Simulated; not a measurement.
Trial inputs on ZrS2

All trials start from this input:

```yaml
crystal:
  lattice:
    - [3.6913825498, 0.0, 0.0]
    - [-1.8456912749, 3.1968310632, 0.0]
    - [0.0, 0.0, 6.04107701]
  atoms:
    - { symbol: Zr, position: [0.0, 0.0, 0.0] }
    - { symbol: S, position: [0.66666667, 0.33333333, 0.76209003] }
    - { symbol: S, position: [0.33333333, 0.66666667, 0.23790997] }
basis:
  ecutwfc: 420
kpoints:
  mp_grid: { grid: [6, 6, 4] }
hamiltonian:
  xc: pbe
scf:
  occupations: { method: gaussian, width: 0.1 }
output:
  forces: true
  stress: true
  eigenvalues: true
```

Command:

```bash
dft run input.yaml --threads 1 --pin off --max-ram 1331MiB --backend cpu --events-out ev --progress --plain --runs-dir out
```

The run converges in 7 SCF iterations on 24 irreducible k-points: pressure 0.53 GPa, largest force 0.038 eV/Å, gap on the sampled k-points 1.07 eV.

The inputs are trials, many of them unsound on purpose. Their numbers show the effect of the settings and aren't properties of the material. Each trial's input is given as a difference from the reference's; energies are extrapolated to zero smearing where there is one, and pressure is positive in compression. Charged cells sit in a uniform background, and their pressures hang on that convention.

Trial 1 (volume scaled):

```diff
 crystal:
   lattice:
-    - [3.6913825498, 0.0, 0.0]
-    - [-1.8456912749, 3.1968310632, 0.0]
-    - [0.0, 0.0, 6.04107701]
+    - [4.1972177398, 0.0, 0.0]
+    - [-2.0986088699, 3.6348971879, 0.0]
+    - [0.0, 0.0, 6.8688940396]
 basis:
+  ecutrho_ratio: 8
 hamiltonian:
-  xc: pbe
+  xc: revpbe
 scf:
+  lower_state_search: "off"
+  convergence: { dr2_threshold: "1e-5 eV" }
```

The run converges in 6 SCF iterations on 24 irreducible k-points: pressure -14.06 GPa, largest force 2.481 eV/Å, gap on the sampled k-points 1.01 eV. It warns that the SCF threshold is loose for the forces; that the SCF threshold is loose for the stress. Forces of revPBE on these PAW sets can be off by 10 %.

Trial 2:

```diff
 crystal:
   atoms:
-    - { symbol: Zr, position: [0.0, 0.0, 0.0] }
-    - { symbol: S, position: [0.66666667, 0.33333333, 0.76209003] }
-    - { symbol: S, position: [0.33333333, 0.66666667, 0.23790997] }
+    - { symbol: Zr, position: [0.018, 0.483, 1.0], spin: 5.0 }
+    - { symbol: S, position: [0.6846666667, 0.8163333333, 1.76209003] }
+    - { symbol: S, position: [0.3513333333, 1.1496666667, 1.23790997] }
 basis:
-  ecutwfc: 420
+  ecutwfc: "10 Ha"
 kpoints:
-  mp_grid: { grid: [6, 6, 4] }
+  mp_grid: { grid: [2, 4, 2], shift: [0, 0, 0.5] }
 hamiltonian:
+  dispersion: rvv10
 scf:
-  occupations: { method: gaussian, width: 0.1 }
+  occupations: { method: fermi_dirac, width: "1000 K" }
+  lower_state_search: "off"
+  max_iter: 95
 output:
+  populations: true
+magnetization:
+  spin_polarized: true
```

The program refuses the input:

```text
Error: inconsistent input (hamiltonian.dispersion, hamiltonian.xc): `dispersion: rvv10` has no transferable b for PBE exchange — Sabatini et al. (2013) fitted b=6.3 to rPW86, and the PBE refits of Peng & Perdew (2017) are task-dependent (b=6.6 S22 / b=10.0 layered). Use `xc: {exchange: rpw86 …
```

Next try, with these keys changed back:

```diff
 hamiltonian:
-  dispersion: rvv10
```

The run converges in 14 SCF iterations on 6 irreducible k-points: energy 153 meV per atom above the reference, pressure 1.77 GPa, largest force 0.084 eV/Å, gap on the sampled k-points 1.17 eV, cell moment 0.00 μB. It warns that the cutoff lies under the recommended one, 420 eV for these potentials; that the starting moments were lost; that the mesh lowers the symmetry.

Trial 3 (one atom moved):

```diff
 crystal:
   atoms:
-    - { symbol: Zr, position: [0.0, 0.0, 0.0] }
+    - { symbol: Zr, position: [0.0, 0.0, 0.0827666986] }
 kpoints:
-  mp_grid: { grid: [6, 6, 4] }
+  mp_grid: { grid: [7, 3, 3] }
 hamiltonian:
+  dispersion: d3bj
 scf:
-  occupations: { method: gaussian, width: 0.1 }
+  occupations: { method: fixed }
```

The run converges in 7 SCF iterations on 32 irreducible k-points: pressure 4.09 GPa, largest force 6.230 eV/Å, gap on the sampled k-points 0.43 eV. It warns that the mesh lowers the symmetry.

Trial 4:

```diff
 hamiltonian:
-  xc: pbe
+  xc: pbesol
 scf:
-  occupations: { method: gaussian, width: 0.1 }
+  occupations: { method: cold, width: 0.02 }
+  lower_state_search: standard
+  n_extra_bands: 12
```

The run converges in 6 SCF iterations on 24 irreducible k-points: pressure -2.47 GPa, largest force 0.159 eV/Å, gap on the sampled k-points 1.00 eV.

Trial 5:

```diff
+total_charge: 0.1
 scf:
+  max_iter: 30
+  convergence: { dr2_threshold: "1e-6 eV" }
```

The run converges in 6 SCF iterations on 24 irreducible k-points: pressure 0.87 GPa (with the neutralising background of the charged cell), largest force 0.066 eV/Å, no gap. It warns that the SCF threshold is loose for the forces; that the SCF threshold is loose for the stress.

Trial 6:

```diff
 kpoints:
-  mp_grid: { grid: [6, 6, 4] }
+  mp_grid: { kspacing: 0.69 }
 hamiltonian:
+  hubbard: { sites: [{ species: Zr, l: d, u_eff: 3.1 }] }
+  dispersion: d3bjatm
 scf:
+  n_extra_bands: 12
```

The run converges in 8 SCF iterations on 6 irreducible k-points: pressure 1.52 GPa, largest force 0.155 eV/Å, gap on the sampled k-points 1.72 eV. Under a U the state reached may not be the lowest.

Wall-clock times with 3 atoms in the input, where recorded: PBE single point (3 runs), 3.2 to 4.1 s each; PBE+D3(BJ)+ATM+U single point, 3.9 s; PBEsol single point, 4.6 s; revPBE single point, 5.8 s; PBE+D3(BJ) single point, 7.2 s. They ran on one thread (processor not recorded). The times give a sense of scale, and aren't a controlled comparison. The program was a development build.
